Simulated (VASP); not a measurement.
# CsCl (Pm-3m) in VASP: further runs

The runs below take CsCl through single point, relaxation of cell and atoms, with PBEsol.

All numbers are computed with VASP 6.6.1; they aren't measurements. Logs are shortened: lines on timing, memory, paths and dates and some standing lists are left out, and cuts for length are marked.

**1. The structure**

Symmetry: Pm-3m, No. 221, cubic system. Conventional cell: a = 4.069 Å, b = 4.069 Å, c = 4.069 Å, α = 90.00°, β = 90.00°, γ = 90.00°. Cs (site symmetry m-3m) has 8 Cl at 3.52 Å as nearest neighbours. Cl (site symmetry m-3m) has 8 Cs at 3.52 Å as nearest neighbours.

The cell comes from a database or a generator and needn't be the stable form of this composition.

**2. Single point, PBEsol**

INCAR reads:

```
PREC = Accurate ; ENCUT = 520
EDIFF = 1E-7 ; ISMEAR = -1
SIGMA = 0.01 ; LREAL = False
LASPH = True ; NELM = 80
ALGO = Normal ; ISIF = 2
LWAVE = False ; LCHARG = False
GGA = PS ; NBANDS = 15
```

KPOINTS reads:

```
Automatic mesh
0
Gamma
  7 7 7
```

POSCAR reads:

```
CsCl
1.0
    4.0686482640      0.0000000000      0.0000000000
    0.0000000000      4.0686482640      0.0000000000
    0.0000000000      0.0000000000      4.0686482640
Cs Cl
1 1
Direct
    0.0000000000      0.0000000000      0.0000000000
    0.5000000000      0.5000000000      0.5000000000
```

Potentials or basis: VASP PAW PBE potentials, release 64 (Cs_sv, Cl).

Launch:

```bash
$ cat potpaw_PBE.64/Cs_sv/POTCAR potpaw_PBE.64/Cl/POTCAR > POTCAR
$ mpirun -np 1 vasp_std > vasp.out
```

OUTCAR:

```text
PREC = Accurate
   ENCUT = 520
   EDIFF = 1E-7
   ISMEAR = -1
   LREAL = False
   LASPH = True
   NELM = 80
   ISIF = 2
   GGA = PS

 ion  position               nearest neighbor table
   1  0.000  0.000  0.000-
   2  0.500  0.500  0.500-

  LATTYP: Found a simple cubic cell.
 ALAT       =     4.0686482640

  Lattice vectors:

 A1 = (   4.0686482640,   0.0000000000,   0.0000000000)
 A2 = (   0.0000000000,   4.0686482640,   0.0000000000)
 A3 = (   0.0000000000,   0.0000000000,   4.0686482640)

Analysis of symmetry for initial positions (statically):
=====================================================================
 Subroutine PRICEL returns:
 Original cell was already a primitive cell.

 Routine SETGRP: Setting up the symmetry group for a
 simple cubic supercell.

 Subroutine GETGRP returns: Found 48 space group operations
 (whereof 48 operations were pure point group operations)
 out of a pool of 48 trial point group operations.

The static configuration has the point symmetry O_h .

Analysis of symmetry for dynamics (positions and initial velocities):
=====================================================================
 Subroutine PRICEL returns:
 Original cell was already a primitive cell.

 Routine SETGRP: Setting up the symmetry group for a
 simple cubic supercell.

 Subroutine GETGRP returns: Found 48 space group operations
 (whereof 48 operations were pure point group operations)
 out of a pool of 48 trial point group operations.

The dynamic configuration has the point symmetry O_h .

 Subroutine INISYM returns: Found 48 space group operations
 (whereof 48 operations are pure point group operations),
 and found     1 'primitive' translations

----------------------------------------------------------------------------------------

                                     Primitive cell

  volume of cell :      67.3520

  direct lattice vectors                    reciprocal lattice vectors
     4.068648264  0.000000000  0.000000000     0.245781875  0.000000000  0.000000000
     0.000000000  4.068648264  0.000000000     0.000000000  0.245781875  0.000000000
     0.000000000  0.000000000  4.068648264     0.000000000  0.000000000  0.245781875

  length of vectors
     4.068648264  4.068648264  4.068648264     0.245781875  0.245781875  0.245781875

  position of ions in fractional coordinates (direct lattice)
     0.000000000  0.000000000  0.000000000
     0.500000000  0.500000000  0.500000000

  ion indices of the primitive-cell ions
   primitive index   ion index
                 1           1
                 2           2

----------------------------------------------------------------------------------------

 KPOINTS: Automatic mesh

Automatic generation of k-mesh.
 Grid dimensions read from file:
 generate k-points for:    7    7    7

 Generating k-lattice:

  Cartesian coordinates                     Fractional coordinates (reciprocal lattice)
     0.035111696  0.000000000  0.000000000     0.142857143  0.000000000  0.000000000
     0.000000000  0.035111696  0.000000000     0.000000000  0.142857143  0.000000000
     0.000000000  0.000000000  0.035111696     0.000000000  0.000000000  0.142857143

  Length of vectors
     0.035111696  0.035111696  0.035111696

  Shift w.r.t. Gamma in fractional coordinates (k-lattice)
     0.000000000  0.000000000  0.000000000

 Subroutine IBZKPT returns following result:
 ===========================================

 Found     20 irreducible k-points:

 Following reciprocal coordinates:
            Coordinates               Weight
  0.000000  0.000000  0.000000      1.000000
  0.142857  0.000000  0.000000      6.000000
  0.285714  0.000000  0.000000      6.000000
  0.428571  0.000000  0.000000      6.000000
  0.142857  0.142857  0.000000     12.000000
  0.285714  0.142857  0.000000     24.000000
[... 12 lines left out ...]
  0.428571  0.428571  0.285714     24.000000
  0.428571  0.428571  0.428571      8.000000
   k-points           NKPTS =     20   k-points in BZ     NKDIM =     20   number of bands    NBANDS=     15
   number of dos      NEDOS =    301   number of ions     NIONS =      2
   total plane-waves  NPLWV =  27000
   dimension x,y,z NGX =    30 NGY =   30 NGZ =   30
   dimension x,y,z NGXF=    60 NGYF=   60 NGZF=   60
   ions per type =               1   1
   NGX,Y,Z   is equivalent  to a cutoff of  12.26, 12.26, 12.26 a.u.
   NGXF,Y,Z  is equivalent  to a cutoff of  24.52, 24.52, 24.52 a.u.
 SYSTEM =  unknown system
   PREC   = accura    normal or accurate (medium, high low for compatibility)
   ISTART =      0    job   : 0-new  1-cont  2-samecut
   ICHARG =      2    charge: 1-file 2-atom 10-const
   ISPIN  =      1    spin polarized calculation?
   LNONCOLLINEAR =      F non collinear calculations
   LSORBIT =      F    spin-orbit coupling
   LASPH  =      T    aspherical Exc in radial PAW
   ENCUT  =  520.0 eV  38.22 Ry    6.18 a.u.   7.56  7.56  7.56*2*pi/ulx,y,z
   NELM   =     80;   NELMIN=  2; NELMDL= -5     # of ELM steps
   EDIFF  = 0.1E-06   stopping-criterion for ELM
   LREAL  =      F    real-space projection
   EDIFFG = 0.1E-05   stopping-criterion for IOM
   NSW    =      0    number of steps for IOM
   IBRION =     -1    ionic relax: 0-MD 1-quasi-New 2-CG
   NFREE  =      0    steps in history (QN), initial steepest desc. (CG)
   ISIF   =      2    stress and relaxation
   ISYM   =      2    0-nonsym 1-usesym 2-fastsym
   POTIM  = 0.5000    time-step for ionic-motion
   TEBEG  =    0.0;   TEEND  =   0.0 temperature during run
   PSTRESS=    0.0 pullay stress
   NELECT =      16.0000    total number of electrons
   NUPDOWN=      -1.0000    fix difference up-down
   EMIN   =  10.00;   EMAX   =-10.00  energy-range for DOS
   EFERMI =   0.00;   METHOD = LEGACY
   ISMEAR =    -1;   SIGMA  =   0.01  broadening in eV -4-tet -1-fermi 0-gaus
   EFERMI_NEDOS =   21; number of points for ismear=-14 and -15
   IALGO  =     38    algorithm
   IMIX   =      4    mixing-type and parameters
     AMIX     =   0.40;   BMIX     =  1.00
     AMIX_MAG =   1.60;   BMIX_MAG =  1.00
  volume/ion in A,a.u.               =      33.68       227.26
  Fermi-wavevector in a.u.,A,eV,Ry     =   1.013907  1.916006 13.986883  1.028007
  Thomas-Fermi vector in A             =   2.147103
   LORBIT       =      0    0 simple, 1 ext, 2 COOP (PROOUT), +10 PAW based schemes
   GGA     = PS    functional components
   LHFCALC =     F    Hartree Fock is set to
   AEXX    =    0.0000 exact exchange contribution
   IVDW    =     0    specifies the selected vdW correction
   LEPSILON=     F    determine dielectric tensor
   LRPA    =     F    only Hartree local field effects (RPA)
 non-spin polarized calculation
  energy-cutoff  :      520.00
  volume of cell :       67.35
 maximum number of plane-waves:      1839
 NGX is ok and might be reduce to    30
   NGX = 15   NGY = 15   NGZ = 15

 number of electron      16.0000008 magnetization

 Free energy of the ion-electron system (eV)
  ---------------------------------------------------
  ext. energy  EPLUGINS =         0.00000000
  ---------------------------------------------------
  free energy    TOTEN  =        -6.84509613 eV

  energy without entropy =       -6.84509613  energy(sigma->0) =       -6.84509613

 E-fermi :   0.0745     XC(G=0):  -8.6624

 val. band max:       -0.1955599152   @ k =   0.0000   0.0000   0.0000
 cond. band min:       5.0190117128   @ k =   0.0000   0.0000   0.0000
 fundamental gap:      5.2145716281
 Fermi energy:         0.0744703839

 k-point     1 :       0.0000    0.0000    0.0000
  band No.  band energies     occupation
      1     -19.5218      2.00000
      2     -12.4086      2.00000
      3      -5.9625      2.00000
      4      -5.9625      2.00000
      5      -5.9625      2.00000
      6      -0.1956      2.00000
      7      -0.1956      2.00000
      8      -0.1956      2.00000
      9       5.0190      0.00000
     10       5.0190      0.00000
     11       5.0312      0.00000
     12       9.9413      0.00000
     13       9.9413      0.00000
     14       9.9413      0.00000
     15      13.0832      0.00000

 k-point     2 :       0.1429    0.0000    0.0000
  band No.  band energies     occupation
      1     -19.5036      2.00000
      2     -12.4191      2.00000
      3      -6.0873      2.00000
      4      -5.9317      2.00000
      5      -5.9317      2.00000
      6      -0.4957      2.00000
      7      -0.2469      2.00000
      8      -0.2469      2.00000
      9       5.1637      0.00000
     10       5.4806      0.00000
     11       5.5978      0.00000
     12       9.7609      0.00000
     13       9.7609      0.00000
     14      10.0673      0.00000
     15      11.8210      0.00000

 k-point     3 :       0.2857    0.0000    0.0000
  band No.  band energies     occupation
      1     -19.4619      2.00000
      2     -12.4457      2.00000
      3      -6.3383      2.00000
      4      -5.8602      2.00000
      5      -5.8602      2.00000
      6      -1.0598      2.00000
      7      -0.3667      2.00000
      8      -0.3667      2.00000
      9       5.5633      0.00000
     10       6.4813      0.00000
     11       7.0398      0.00000
     12       9.5061      0.00000
     13       9.5061      0.00000
     14      10.1815      0.00000
     15      10.4062      0.00000
[... 271 lines left out ...]
 k-point    19 :       0.4286    0.4286    0.2857
  band No.  band energies     occupation
      1     -19.3011      2.00000
      2     -12.2719      2.00000
      3      -6.6404      2.00000
      4      -6.6360      2.00000
      5      -6.2659      2.00000
      6      -1.1699      2.00000
      7      -1.0965      2.00000
      8      -0.8978      2.00000
      9       7.1828      0.00000
     10       7.8040      0.00000
     11       8.0550      0.00000
     12       8.3273      0.00000
     13      10.3837      0.00000
     14      10.4898      0.00000
     15      13.0016      0.00000

 k-point    20 :       0.4286    0.4286    0.4286
  band No.  band energies     occupation
      1     -19.2743      2.00000
      2     -12.2374      2.00000
      3      -6.5651      2.00000
      4      -6.5387      2.00000
      5      -6.5387      2.00000
      6      -1.3577      2.00000
      7      -1.3577      2.00000
      8      -1.2379      2.00000
      9       7.8853      0.00000
     10       8.3139      0.00000
     11       8.3139      0.00000
     12      10.0143      0.00000
     13      10.0143      0.00000
     14      10.1287      0.00000
     15      12.9464      0.00000

------------------------ aborting loop because EDIFF is reached ----------------------------------------

  FORCE on cell =-STRESS in cart. coord.  units (eV):
  Direction    XX          YY          ZZ          XY          YZ          ZX
  --------------------------------------------------------------------------------------
  -------------------------------------------------------------------------------------
  Total        0.0187475      0.0187475      0.0187475      0.0000000      0.0000000     -0.0000000
  in kB        0.4459689      0.4459689      0.4459689      0.0000000      0.0000000     -0.0000000
  external PRESSURE =       0.4459689 kB  Pullay stress =       0.0000000 kB

 VOLUME and BASIS-vectors are now :
 -----------------------------------------------------------------------------
  energy-cutoff  :      520.00
  volume of cell :       67.35
      direct lattice vectors                 reciprocal lattice vectors
     4.068648264  0.000000000  0.000000000     0.245781875  0.000000000  0.000000000
     0.000000000  4.068648264  0.000000000     0.000000000  0.245781875  0.000000000
     0.000000000  0.000000000  4.068648264     0.000000000  0.000000000  0.245781875

 POSITION                                       TOTAL-FORCE (eV/Angst)
 -----------------------------------------------------------------------------------
      0.00000      0.00000      0.00000         0.000000      0.000000      0.000000
      2.03432      2.03432      2.03432         0.000000      0.000000      0.000000
 -----------------------------------------------------------------------------------
    total drift:                                0.000000      0.000000     -0.000000

  FREE ENERGIE OF THE ION-ELECTRON SYSTEM (eV)
  ---------------------------------------------------
  free  energy   TOTEN  =        -6.8450961275 eV

  energy  without entropy=       -6.8450961275  energy(sigma->0) =       -6.84509613
```

It took 7.2 s on 1 thread of Intel Xeon 6975P-C (Granite Rapids), shared host; peak memory 0.17 GiB.

What came out:

```
Free energy            : -6.8451 eV
Pressure               : 0.0 GPa
Band gap on the k mesh : 5.21 eV, direct
```

Levels at points of the mesh, in eV from the valence-band top:
```
           k point  band 5  band 6  band 7  band 8  band 9  band 10  band 11  band 12
(0.00, 0.00, 0.00)   -5.77    0.00    0.00    0.00    5.21     5.21     5.23    10.14
```

Caveat: the PAW data sets were made with another functional, which shifts forces and pressure a little; spin-orbit coupling is left out, which moves the levels of the heavy elements; an odd mesh through Γ misses points on the zone boundary, where band edges often lie.

[end of part 1 of 2]
